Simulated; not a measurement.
Runs of the program on CoSi2. Symmetry: Fm-3m, No. 225, cubic system. The conventional cell has a = 5.356 Å, b = 5.356 Å, c = 5.356 Å, α = 90.00°, β = 90.00°, γ = 90.00°. Co (site symmetry m-3m) has 8 Si at 2.32 Å as nearest neighbours. Around Si (site symmetry -43m) lie 4 Co at 2.32 Å.

```csv
task,level,spin,cutoff (eV),gap on the mesh (eV),pressure (GPa),V0 of scaled cells (Å³/atom),B0 (GPa)
equation of state,r2SCAN,"collinear, ferromagnetic start",-,-,-,12.52,(b)
single point,PBE,off,274,none,0.5,-,-
equation of state,PBEsol,"collinear, ferromagnetic start",-,-,-,(a),194
single point,PBE,"non-collinear, ferromagnetic start",274,none,0.5,-,-
equation of state,LDA,"collinear, ferromagnetic start",-,-,-,12.23,203
```

Alike in all rows: potentials or basis all-electron LAPW, scalar-relativistic; cell as given; k mesh 9 × 9 × 9; smearing fermi-dirac 0.05 eV; basis error allowed 0.002 eV/atom.

Q: Fill in the values left out.

A: (a) 12.50; (b) 196.

Caveats: the starting moments weren't kept (some runs); the magnetic state may not be the lowest (some runs).

A gap of «none» marks a metal or a gap under the smearing width.

Time and hardware: 5 timed runs behind this (inputs of 3 atoms) needed 3 s to 2.1 min of wall time each (median 63 s), on 4 threads of various AMD EPYC and Arm Neoverse processors. The hosts were shared, so the times are rough. The program was a development build.
